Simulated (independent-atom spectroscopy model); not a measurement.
Photoelectron survey of Na₂MgC₂O₆

Material: Na₂MgC₂O₆, density 2.733 g/cm³ (from a cell in the Crystallography Open Database). Simulated survey. Each area is atoms × Dirac-Hartree-Slater cross section × dipole angular factor (unpolarised light) × TPP-2M mean free path, with flat transmission and tabulated elemental binding energies, so there are no chemical shifts. The TPP-2M gap parameter is set to 0, which shortens the paths if the solid is an insulator. Listed are full shells bound by more than 14 eV, with kinetic energy above 150 eV and area above 1 % of the strongest (a doublet is listed only if both partners pass the cuts on binding and kinetic energy, and then whole if its stronger partner passes 1 %); Auger lines and the 2s levels of N, O and F are left out, and shallow levels are bands in real solids.

Input settings:

```yaml
task: "xps"
elements: ["Na", "Mg", "C", "O"]
counts: [2, 1, 2, 6]
density: 2.733   # g/cm^3
photon_energy: 1486.7   # eV
source_analyser_angle: 90   # deg
valence_electrons: 48
tpp_gap_parameter: 0.0   # eV
```

Conditions: photon energy 1486.7 eV, 90° between source and analyser.

| binding energy (eV) | assignment | relative intensity |
| --- | --- | --- |
| 30.5 | Na 2p | 2.4 |
| 49.3 | Mg 2p | 2.1 |
| 63.5 | Na 2s | 6.6 |
| 88.6 | Mg 2s | 4.4 |
| 284.2 | C 1s | 13.6 |
| 532.0 | O 1s | 100.0 |
| 1070.8 | Na 1s | 54.4 |
| 1303.0 | Mg 1s | 21.8 |
